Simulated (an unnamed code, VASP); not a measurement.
## One calculation of Fe2Ge, two programs

INCAR

```
ALGO = Normal
EDIFF = 1E-7
ENCUT = 520
GGA = PE
ISIF = 2
ISMEAR = -1
ISPIN = 2
LASPH = T
LCHARG = F
LMAXMIX = 4
LORBIT = 11
LREAL = F
LWAVE = F
MAGMOM = 0 3 3
NBANDS = 26
NELM = 120
PREC = Accurate
SIGMA = 0.05
```

Contents of KPOINTS:

```
k-points
0
Gamma
  7 7 10
```

File POSCAR:

```
Fe2Ge
1.0
    4.1636340796      0.0000000000      0.0000000000
   -2.0818170398      3.6058128850      0.0000000000
    0.0000000000      0.0000000000      2.6264660000
Ge Fe
1 2
Direct
    0.0000000000      0.0000000000      0.0000000000
    0.3333333333      0.6666666667      0.5000000000
    0.6666666667      0.3333333333      0.5000000000
```

input.yaml

```yaml
crystal:
  lattice:
    - [4.1636340796, 0.0, 0.0]
    - [-2.0818170398, 3.605812885, 0.0]
    - [0.0, 0.0, 2.626466]
  atoms:
    - { symbol: Ge, position: [0.0, 0.0, 0.0] }
    - { symbol: Fe, position: [0.3333333333, 0.6666666667, 0.5], spin: 3.0 }
    - { symbol: Fe, position: [0.6666666667, 0.3333333333, 0.5], spin: 3.0 }
hamiltonian:
  xc: pbe
  pseudopotentials: { kind: paw }
magnetization:
  spin_polarized: true
kpoints:
  mp_grid: { grid: [7, 7, 10] }
scf:
  occupations: { method: fermi_dirac, width: 0.05 }
output:
  forces: true
  stress: true
  eigenvalues: true
  write_density: true
  write_potential: true
  elf: true
  volumetric_format: npy
```

The cell comes from a database or a generator and needn't be the stable form of this composition.

Alike in both runs: task single point; functional PBE; k mesh 7 × 7 × 10; occupations fermi-dirac, width 0.05 eV; collinear spin, ferromagnetic start.

```csv
,VASP,unnamed code
version,VASP 6.6.1,unnamed code
potentials or method,"VASP PAW PBE potentials, release 64 (Ge_d, Fe)",unnamed-code PAW
plane-wave cutoff (eV),520,420
valence electrons in the cell,30,46
```

|  | VASP | unnamed code | unnamed code less VASP |
| --- | --- | --- | --- |
| gap on the k mesh at the Fermi level (eV) | none | none | - |
| pressure (GPa) | 0.2 | 0.3 | +0.13 |
| largest component of the traceless stress (GPa) | 0.11 | 0.22 | +0.112 |
| net moment per atom (μB) | 1.69 | 1.70 | +0.004 |
| size of the moment on the site where the two differ most (μB) | 2.50 | 2.48 | -0.018 |

Site moments also hang on the region over which each program counts them. A gap of «none» marks a metal or a gap that the smearing closes. The two sets of potentials don't hold the same shells in valence.

How long it took:

|  | VASP | unnamed code |
| --- | --- | --- |
| wall time | not given | 12 s |
| run on | 1 core | 2 threads |
| processor | Intel Xeon 6975P-C (Granite Rapids) | Intel Xeon at 2.5 GHz (Skylake/Cascade Lake) |
| launch command | `mpirun -np 1 vasp_std > vasp.out` | `dft run input.yaml --threads 2 --pin off --max-ram 5120MiB --backend cpu --events-out ev --progress --plain --runs-dir out` |

Each run was timed once on a host shared with other jobs, which can slow it. A run may also have computed things that aren't shown. The unnamed code was a development build. These times show the scale of the cost.
